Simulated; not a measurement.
## Se on an O site in ZrSiO4, calculated

Level of theory: PBEsol, no spin polarisation, scalar-relativistic; plane waves to 420 eV (PAW set soft_2), k-mesh 2×2×2.

The relaxed host crystal (Kohn–Sham gap 4.70 eV):

```
Zr Si O
1.0
    -3.30809    3.30809    2.98847
     3.30809   -3.30809    2.98847
     3.30809    3.30809   -2.98847
Zr Si O
2 2 8
Direct
  0.00000 0.00000 0.00000
  0.75000 0.25000 0.50000
  0.50000 0.50000 0.00000
  0.25000 0.75000 0.50000
  0.13461 0.31898 0.81563
  0.06898 0.75335 0.68437
  0.06898 0.38461 0.31563
  0.50335 0.31898 0.18437
  0.68102 0.49665 0.81563
  0.61539 0.93102 0.68437
  0.24665 0.93102 0.31563
  0.68102 0.86539 0.18437
```

Supercell of 36 atoms, rows of the matrix [[0,-1,-1],[1,0,1],[-2,-1,0]] times the cell vectors; Se on an O site at (0.135, 0.319, 0.816) in fractions of the cell above. Atoms are relaxed at the host's cell.

Distances from the Se atom (Å), by shell of the perfect crystal:

| shell | perfect crystal | relaxed, charge 0 |
| --- | --- | --- |
| 1 Si | 1.63 | 2.08 |
| 1 Zr | 2.13 | 2.35 |
| 1 Zr | 2.26 | 2.60 |
| 2 O | 2.46 (2.44 to 2.48) | 2.66 (2.56 to 2.76) |

```json
{"charge": "0", "gap of the cell on the mesh (eV)": "3.17", "carriers": "none in the bands"}
```

On this mesh the host's own supercell has a gap of 4.73 eV.

Formation energy of the neutral defect: 7.52 eV, taking atoms from and to the elements' standard states (no corrections for gases), so it belongs to those chemical potentials alone.

Caveats: semilocal functionals make gaps too small, which shifts levels too; small supercell, so energies and levels can be off by tenths of an eV; the atoms kept the symmetry of the start, so a distorted state could lie lower.

Cost: 4 of the runs behind this (inputs of 12 to 36 atoms) took 2.4 to 43 s of wall time each, on 8 threads of Arm Neoverse V1. Of these: PBEsol single point (36 atoms), 2.4 s; PBEsol cell relaxation (12 atoms), 16 s; PBEsol relaxation (36 atoms), 43 s. Launch command: `dft run input.yaml --threads 8 --pin off --max-ram 16384MiB --backend cpu --events-out ev --progress --plain --runs-dir out`. The times give a sense of scale, and aren't a controlled comparison. The machines were shared, so the times are rough. The program was a development build.
